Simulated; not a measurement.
Density of states of TiTeS (P3m1, a = 3.608 Å, b = 3.608 Å, c = 6.552 Å, α = 90.00°, β = 90.00°, γ = 120.00°), in states per eV and primitive cell, averaged over bins of 0.3 eV. Method: DFT r2SCAN, scalar-relativistic, plane waves, PAW.

Plane waves to 500 eV, a k mesh through Γ of 15×15×8 on the computed 3-atom cell and Gaussian smearing (0.10 eV); no spin polarisation.

The cell is relaxed at this level. The states (both spins) are summed by tetrahedra on a 23×23×12 mesh at the self-consistent density. Energies are bin centres; the table starts no lower than −8 eV and ends at 6 eV, or lower where the solved bands end.

It is a metal at this level.

```
E − E_F (eV) total Ti 3d Te 5p S 3p Ti 4s
       -5.70   0.71   0.10   0.21  0.29   0.09
       -5.40   1.44   0.19   0.33  0.71   0.14
       -5.10   2.56   0.37   0.41  1.49   0.17
       -4.80   3.59   0.46   1.23  1.63   0.11
       -4.50   2.38   0.30   0.93  0.95   0.06
       -4.20   2.62   0.44   0.50  1.43   0.09
       -3.90   2.16   0.45   0.30  1.30   0.05
       -3.60   6.05   1.76   0.60  3.56   0.02
       -3.30   3.12   0.61   1.04  1.34   0.01
       -3.00   0.69   0.13   0.35  0.18   0.01
       -2.70   1.20   0.23   0.64  0.27   0.01
       -2.40   2.76   0.53   1.66  0.42   0.01
       -2.10   2.75   0.45   1.62  0.53   0.02
       -1.80   2.27   0.40   1.31  0.44   0.02
       -1.50   1.86   0.42   1.05  0.30   0.01
       -1.20   1.79   0.53   1.00  0.19   0.01
       -0.90   0.86   0.40   0.38  0.06   0.00
       -0.60   0.56   0.31   0.19  0.04   0.00
       -0.30   0.39   0.26   0.10  0.03   0.00
        0.00   0.99   0.77   0.05  0.11   0.01
        0.30   3.77   3.03   0.26  0.32   0.03
        0.60   2.08   1.64   0.22  0.15   0.01
        0.90   2.17   1.57   0.40  0.13   0.01
        1.20   8.63   7.07   0.98  0.38   0.05
        1.50   2.54   1.74   0.49  0.25   0.01
```

The columns after the total are the main Löwdin projections on the occupied valence shells of the potentials; 4 others are left out. The rest of the total lies in those, in shells that are empty in the free atom, which aren't projected, and between the atoms.

Spin-orbit coupling is left out, which matters for the bands of heavy elements. The cell holds layers, and where no dispersion correction was added their binding is poorly described.

A ferromagnetic start lost its moments in a first run, so spin was left out; other magnetic orders weren't tried.

Whether TiTeS exists in this form wasn't checked.

Time and hardware: 4 timed runs behind this (inputs of 2 to 32 atoms) needed 15 to 94 s of wall time each, on 1 to 10 threads of Intel Xeon Platinum 8259CL (Skylake/Cascade Lake), where recorded. Some hosts were shared, and the program was a development build.
